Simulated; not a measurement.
**Zone-centre phonons of ZrB at 8 GPa: input and output**

All numbers below come from DFT PBE, scalar-relativistic, plane waves, PAW.

Launched with:
```bash
dft run input.yaml --threads 1 --pin off --max-ram 3072MiB --backend cpu --events-out ev --progress --plain --runs-dir out
```

Input (bare energies are in eV):
```yaml
crystal:
  lattice:
    - [0.0, 2.4159271936, 2.4159271936]
    - [2.4159271936, 0.0, 2.4159271936]
    - [2.4159271936, 2.4159271936, 0.0]
  atoms:
    - { symbol: Zr, position: [0.0, 0.0, 0.0] }
    - { symbol: B, position: [0.5, 0.5, 0.5] }
basis:
  ecutwfc: 420
kpoints:
  mp_grid: { grid: [16, 16, 16] }
hamiltonian:
  xc: pbe
scf:
  occupations: { method: fermi_dirac, width: 0.15 }
output:
  eigenvalues: true
phonons:
  method: dfpt
  eigenvectors: true
```

Results section of the output:
```
--- Phonons (Γ-DFPT): 2 representative perturbations + reference, on 349 of 4096 k-points (Σ response iterations 6) ---
  k mesh reduced under 8 symmetry operations, with k and −k counted as one. Each operation leaves every solved perturbation unchanged. A smaller set is not used because it would not reduce the number of displacements ...
  ASR residual: 1.123e-4 → 0.000e0 eV/Å²; symmetrization residual: 5.368e-8 eV/Å²
  ASR residual per site (eV/Å²): 1.12e-4 1.77e-5
  Γ frequencies (cm⁻¹): 0.00 0.00 0.00 458.04 458.04 458.04
  non-analytic LO–TO correction: not included (Born effective charges unavailable; polar crystals: no LO–TO splitting at Γ)
```

The run took 22 s on 1 thread of Arm Neoverse V2, on a shared host, peak memory 0.65 GiB.

In a metal, frequencies and elastic constants depend on the k mesh and the smearing, soft modes and shear constants most. Other phases may be more stable at this pressure.